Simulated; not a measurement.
Elastic constants of CuRhO2 (R-3m), step by step

```
CELL_PARAMETERS angstrom
1.53556 0.88656 5.63867
-1.53556 0.88656 5.63867
0.00000 -1.77312 5.63867
ATOMIC_POSITIONS crystal
Cu 0.00000 0.00000 0.00000
Rh 0.50000 0.50000 0.50000
O 0.10765 0.10765 0.10765
O 0.89235 0.89235 0.89235
```

Conventional cell: a = 3.071 Å, b = 3.071 Å, c = 16.916 Å, α = 90.00°, β = 90.00°, γ = 120.00°. Around Cu (atom 1) lie 2 O at 1.82 Å. Around Rh (atom 2) lie 6 O at 2.03 Å. Around O (atom 3) lie 1 Cu at 1.82 Å and 3 Rh at 2.03 Å.

Computed, not measured; unless marked otherwise by PBEsol, all-electron LAPW, scalar-relativistic. k mesh 8×8×8, strains of ±0.005, fixed occupations, basis error target 1 meV/atom. The cell was relaxed by PAW under this functional.

The cell is trigonal and carries a residual pressure of 0.03 GPa at this level. Each strain component that symmetry leaves independent is applied at ±0.005, the ions relax wherever a strain frees them, and the stress (tension positive, GPa) is read. Shears are engineering strains, γ = 2ε.

| strain | size | σxx | σyy | σzz | σyz | σxz | σxy |
| --- | --- | --- | --- | --- | --- | --- | --- |
| xx | -0.005 | -1.2167 | -0.6085 | -0.8760 | 0.0364 | 0.0000 | 0.0000 |
| xx | +0.005 | 1.1377 | 0.5208 | 0.8190 | -0.0360 | 0.0000 | 0.0000 |
| zz | -0.005 | -0.8995 | -0.8995 | -2.1435 | 0.0000 | 0.0000 | 0.0000 |
| zz | +0.005 | 0.7960 | 0.7960 | 2.0560 | 0.0000 | 0.0000 | 0.0000 |
| yz | -0.005 | 0.0028 | -0.0694 | -0.0120 | -0.1379 | 0.0000 | 0.0000 |
| yz | +0.005 | -0.0697 | 0.0031 | -0.0120 | 0.1383 | 0.0000 | 0.0000 |

A central difference gives one constant, for example C11 ≈ (1.1377 − (-1.2167))/(0.01) = 235.4 GPa; the program then imposes the crystal's symmetry on the whole matrix.

Problem. What are the independent elastic constants?

Solution. C11 = 235.4, C12 = 112.9, C13 = 169.5, C14 = -7.2, C33 = 420.0, C44 = 27.6 GPa.

Problem. Is the crystal stable against homogeneous strain?

Solution. The least eigenvalue of the 6×6 matrix is 26.1 GPa, so yes.

Problem. What moduli does a random aggregate of grains have?

Solution. Voigt and Reuss bounds: B from 174.1 to 199.4 and G from 41.0 to 52.6 GPa; their means are B = 186.8 and G = 46.8 GPa. Then E = 9BG/(3B + G) = 129.5 GPa, ν = (3B − 2G)/(6B + 2G) = 0.384 and B/G = 3.99, on the ductile side of Pugh's 1.75 (a rule of thumb, made for metals; it doesn't predict ductility here).

Problem. With the density of 7.155 g/cm³, how fast does sound travel, and what Debye temperature follows?

Solution. 

| direction | slow (m/s) | middle (m/s) | fast (m/s) |
| --- | --- | --- | --- |
| x | 1911 | 2961 | 5736 |
| y | 1956 | 2926 | 5739 |
| z | 1965 | 1965 | 7661 |

The mean of v⁻³ over directions and branches gives v_m = 2838 m/s and θ_D = (ħ/k_B) v_m (6π²n)^(1/3) = 374 K, n being atoms per volume. Young's modulus spans 81 to 255 GPa over directions, and the universal anisotropy index is 1.55.

Problem. How far do the constants move if PAW replaces LAPW in the same cell?

Solution. 

```
constant  LAPW (GPa)  PAW (GPa)  difference
     C11       235.4      235.5         0.1
     C12       112.9      113.1         0.2
     C13       169.5      169.1        -0.4
     C14        -7.2       -7.2         0.0
     C33       420.0      418.8        -1.2
     C44        27.6       27.6         0.0
```

Problem. How far do the constants move if all-electron PAW (datasets made for the crystal) replaces LAPW in the same cell?

Solution. 

```csv
constant,LAPW (GPa),all-electron PAW (datasets made for the crystal) (GPa),difference
C11,235.4,235.2,-0.2
C12,112.9,113.1,0.2
C13,169.5,169.7,0.2
C14,-7.2,-7.2,0.0
C33,420.0,419.7,-0.3
C44,27.6,27.4,-0.2
```

Problem. How do the constants change if the ions are clamped to the homogeneous strain?

Solution. Clamped values, with the change against relaxed ions: C11 = 306.0 (+70.5), C12 = 103.3 (-9.7), C13 = 138.1 (-31.4), C14 = -62.9 (-55.7), C33 = 452.9 (+32.9), C44 = 104.8 (+77.1) GPa.

Caveats: the frozen-core PAW files of the compared runs were fitted under PBE, their cores solved anew for this functional.

Run times: 4 timed runs behind this (PBEsol elastic-constant; inputs of 4 atoms) took 90 s to 17 min of wall time each, on 2 threads of Intel Xeon Platinum 8488C (Sapphire Rapids). Launch command: `dft run input.yaml --threads 2 --pin off --max-ram 5120MiB --backend cpu --events-out ev --progress --plain --runs-dir out`. The hosts were shared with other jobs. The program was a development build.
